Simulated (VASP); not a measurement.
## In2Au: relaxation of cell and atoms with PBE+D4

The system is In2Au.

```xyz
3
Lattice="0.0000 3.2510 3.2510 3.2510 0.0000 3.2510 3.2510 3.2510 0.0000" Properties=species:S:1:pos:R:3 pbc="T T T"
Au    0.0000    0.0000    0.0000
In    4.8765    4.8765    4.8765
In    1.6255    1.6255    1.6255
```

| Item | Value |
| --- | --- |
| Program | VASP 6.6.1 |
| Task | relaxation of cell and atoms |
| Functional | PBE |
| Dispersion | D4 |
| Potentials or basis | VASP PAW PBE potentials, release 64 (Au, In_d) |
| Cutoff | 600 eV |
| k mesh | 7 × 7 × 7 |
| Occupations | fermi-dirac, width 0.05 eV |
| Spin | no spin polarisation |
| Further INCAR settings | ALGO = Normal; EDIFF = 1e-06; IBRION = 2; EDIFFG = -0.005; NSW = 60; ISIF = 3 |

```json
{
  "Relaxed volume": "23.98 Å³/atom",
  "Relaxed cell": "a = 4.669 Å, b = 4.669 Å, c = 4.669 Å, α = 60.00°, β = 60.00°, γ = 60.00°",
  "Space group after relaxing (to 0.05 Å)": "Fm-3m (No. 225)",
  "Energy gained by relaxing": "9.6 meV/atom",
  "Ionic steps": "5",
  "Pressure after relaxing": "0.0 GPa",
  "Band gap on the k mesh": "none (metal or under the smearing width)",
  "Dispersion energy per atom": "-0.419 eV"
}
```

Step by step:
```
step  energy change (eV)  largest force (eV/Å)  pressure (GPa)  volume (Å³)
   1              0.0000                0.0000            2.95        68.72
   2             -0.0260                0.0000           -0.82        73.01
   3             -0.0288                0.0000            0.04        71.95
   4             -0.0288                0.0000           -0.05        72.02
   5             -0.0288                0.0000            0.01        71.95
```

Final structure:
```xyz
3
Lattice="0.0000 3.3012 3.3012 3.3012 0.0000 3.3012 3.3012 3.3012 0.0000" Properties=species:S:1:pos:R:3 pbc="T T T"
Au    0.0000    0.0000    0.0000
In    4.9518    4.9518    4.9518
In    1.6506    1.6506    1.6506
```

Levels at points of the mesh, in eV from the Fermi level:
```
           k point  band 16  band 17  band 18  band 19  band 20  band 21
(0.00, 0.00, 0.00)    -4.66     0.06     2.96     2.96     2.96     3.64
```

Run time: 2.2 min on 1 thread of Intel(R) Xeon(R) Platinum 8488C (Sapphire Rapids), on a shared host, peak memory 0.25 GiB.

Caveat: pairwise dispersion overbinds metals, which lowers pressure and volume. Zero-point motion and thermal expansion aren't in these numbers.
